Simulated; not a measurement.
# ZnSe: LAPW beside PAW

Aim: solve ZnSe at one geometry with all-electron LAPW, frozen-core PAW and datasets made for this crystal, and see where they agree.

Method: DFT LDA, scalar-relativistic.

## Step 1: The system as given

Symmetry: F-43m, No. 216, cubic system. The conventional cell has a = 5.668 Å, b = 5.668 Å, c = 5.668 Å, α = 90.00°, β = 90.00°, γ = 90.00°. Zn (site symmetry -43m) is surrounded by 4 Se at 2.45 Å. Se (site symmetry -43m) is surrounded by 4 Zn at 2.45 Å.

Structure file:

```cif
data_structure
_symmetry_space_group_name_H-M 'F-43m'
_symmetry_Int_Tables_number 216
_cell_length_a 5.6676
_cell_length_b 5.6676
_cell_length_c 5.6676
_cell_angle_alpha 90.000
_cell_angle_beta 90.000
_cell_angle_gamma 90.000
_cell_volume 182.05
loop_
_atom_site_label
_atom_site_type_symbol
_atom_site_symmetry_multiplicity
_atom_site_Wyckoff_symbol
_atom_site_fract_x
_atom_site_fract_y
_atom_site_fract_z
_atom_site_occupancy
Zn1 Zn 4 a 0.00000 0.00000 0.00000 1
Se1 Se 4 c 0.25000 0.25000 0.25000 1
```

The file gives the conventional cell by its symmetry; the runs use the cell typed in the input.

Structure: COD 9008857, as refined from experiment and not relaxed.

Atoms are numbered in the order of the input: Zn1, Se2.

## Step 2: All-electron LAPW

input.yaml

```yaml
crystal:
  lattice:
    - [0.0, 2.8338, 2.8338]
    - [2.8338, 0.0, 2.8338]
    - [2.8338, 2.8338, 0.0]
  atoms:
    - { symbol: Zn, position: [0.0, 0.0, 0.0] }
    - { symbol: Se, position: [0.75, 0.75, 0.75] }
kpoints:
  mp_grid: { grid: [8, 8, 8] }
  band_path:
    path:
      - [0.0, 0.0, 0.0]
      - [-0.5, -0.5, 0.0]
      - [-0.375, -0.375, 0.25]
      - [-0.375, 0.0, 0.375]
      - [0.0, 0.0, 0.0]
      - [0.0, 0.0, 0.5]
      - [-0.5, -0.25, 0.25]
      - [-0.5, -0.5, 0.0]
    npoints: 14
scf:
  occupations: { method: fermi_dirac, width: 0.03 }
hamiltonian:
  xc: lda
  pseudopotentials: { kind: all_electron, lapw: { basis_error: 0.00025 } }
output:
  forces: true
  stress: true
  eigenvalues: true
  populations: true
  dos: { projected: true, de: 0.2, e_range: [-14, 8] }
```

Started as:

```
> dft run input.yaml --threads 1 --pin off --max-ram 3072MiB --backend cpu --events-out ev --progress --plain --runs-dir out
```

## Step 3: Frozen-core PAW

Edit input.yaml of step 2 so:

```diff
@@ -25,3 +25,3 @@
   xc: lda
-  pseudopotentials: { kind: all_electron, lapw: { basis_error: 0.00025 } }
+  pseudopotentials: { kind: paw }
 output:
@@ -30,3 +30,9 @@
   eigenvalues: true
+  efg: { contact_densities: true }
   populations: true
+  bader: true
   dos: { projected: true, de: 0.2, e_range: [-14, 8] }
+  write_density: true
+  write_potential: true
+  elf: true
+  volumetric_format: npy
```

## Step 4: Datasets made for this crystal

Edit input.yaml of step 3 so:

```diff
@@ -20,3 +20,3 @@
       - [-0.5, -0.5, 0.0]
-    npoints: 14
+    npoints: 8
 scf:
@@ -25,3 +25,3 @@
   xc: lda
-  pseudopotentials: { kind: paw }
+  pseudopotentials: { kind: all_electron, datasets: crystal }
 output:
@@ -31,8 +31 @@
   efg: { contact_densities: true }
-  populations: true
-  bader: true
-  dos: { projected: true, de: 0.2, e_range: [-14, 8] }
-  write_density: true
-  write_potential: true
-  elf: true
-  volumetric_format: npy
```

(Steps that only read results are left out.)

Q: Predict the outcome of this session. Wanted: pressure; gap; Bader charges; highest ELF.

The runs gave:

```
           quantity                                              value
           pressure  LAPW -3.38, PAW -3.40, crystal datasets -3.38 GPa
         gap (LAPW)                               1.03 eV, direct at Γ
Bader charges (PAW)                             Zn1 +0.68, Se2 -0.68 e
  highest ELF (PAW)                               0.83, 0.82 Å from Se
```

At this geometry the cell is under tension of 3.4 GPa, so it would shrink if let go. A gap opens: 1.03 eV, direct at Γ. It is the Kohn-Sham gap of a semilocal functional, which mostly lies below the gap found in experiment. A measured gap of ZnSe is 2.695 eV (an exciton energy, a little under the gap; 300 K; “Alloy Disordering Effects on the Thermal Conductivity and Energy Gap Temperature Dependence of Cd1−xZnxSe Ternary Crystals Grown by the Bridgman Method”, 2023, pmc:10253836); the calculated 1.03 eV misses it by -61.7 %. So large a miss can be the level of theory's own, or it may mean another phase, state or a wrong row. Semilocal functionals fall short of gaps. The calculation has no temperature and no excitons, and leaves out spin-orbit coupling. The top eV of the valence band is mostly Se 4p (93 % of the projected weight). The projection holds only the free atom's occupied shells (Zn 4s, Zn 3d, Se 4s, Se 4p in this range). In pressure, PAW differs from LAPW by -0.02 GPa and less than 0.01 eV in the gap.

**Sources of the measured values.**

“Alloy Disordering Effects on the Thermal Conductivity and Energy Gap Temperature Dependence of Cd1−xZnxSe Ternary Crystals Grown by the Bridgman Method”, 2023, pmc:10253836 reports, for a bulk crystal of ZnSe at 300 K: band gap 2.695 ± 0.003 eV (an exciton energy, a little under the gap).

Time and hardware: 3 timed runs behind this (inputs of 2 atoms) needed 9 to 17 s of wall time each, on one thread of Intel Xeon 6975P-C (Granite Rapids). The hosts were shared, so the times are rough. The program was a development build.
